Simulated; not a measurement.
**SiO₂: Electric field gradients**

The cell is a Materials Project structure (computed, not necessarily an observed phase), atoms as given.

Space group P2_12_12_1 (No. 19); a = 6.8759, b = 7.0117, c = 7.0126 Å.

```csv
site,Wyckoff,site symmetry,x,y,z
Si1,4a,1,0.7507,0.7436,0.6951
Si2,4a,1,0.0077,0.5551,0.9956
O9,4a,1,0.0587,0.1800,0.6863
O11,4a,1,0.5754,0.8037,0.8357
O12,4a,1,0.6897,0.0791,0.0605
O15,4a,1,0.1769,0.9303,0.4362
```

One atom of each set is listed.

Computed with an electronic-structure code: DFT, PBE, plane waves and PAW, scalar-relativistic, 420 eV cutoff, Γ-centred 4×4×4 k-points, Fermi–Dirac smearing 0.02 eV.

Conventions: |V_zz| ≥ |V_yy| ≥ |V_xx|, η = (V_xx − V_yy)/V_zz, C_Q = eQV_zz/h.

¹⁷O: I = 5/2, Q = -25.58 mb. Nuclear quadrupole moments: year-2017 set (Pyykkö).

(1) Give the quadrupolar parameters of the distinct sites.

Results:

(1) 

| site | atoms | first shell | V_xx, V_yy, V_zz (10²¹ V/m²) | η | C_Q (MHz) |
| --- | --- | --- | --- | --- | --- |
| Si1 | 4 | 4 O at 1.61 Å | 0.009, 0.44, -0.45 | 0.96 | – |
| Si2 | 4 | 4 O at 1.61 Å | 0.000, -0.44, 0.44 | 1.00 | – |
| O9 | 4 | 2 Si at 1.61 Å, angle 142° | -3.67, -5.45, 9.12 | 0.20 | -5.64 |
| O11 | 4 | 2 Si at 1.61 Å, angle 146° | -3.95, -5.35, 9.29 | 0.15 | -5.75 |
| O12 | 4 | 2 Si at 1.61 Å, angle 142° | -3.73, -5.39, 9.12 | 0.18 | -5.64 |
| O15 | 4 | 2 Si at 1.61 Å, angle 146° | -3.91, -5.40, 9.31 | 0.16 | -5.76 |

At O9, O11, O12 and O15 V_zz runs parallel to the line that joins its two neighbours (within 1°) in each case.

Si has no stable isotope with a ground-state quadrupole moment in the table, so no C_Q is given.

At this cell the principal stresses reach 5 GPa in size with PBE, which can matter for small gradients. The largest force is 0.3 eV/Å, so the atoms aren't at the calculated equilibrium and relaxing them would move these values. Where η is near 1 the sign of V_zz means little.

Hardware: 1 thread of Arm Neoverse V1 (aarch64; 8 cores open to the job, memory cap 2.5 GiB, no GPU), a shared host with a load of 0.5 a core. Wall time 2.2 min, CPU time 2.2 min, peak memory 0.81 GiB.
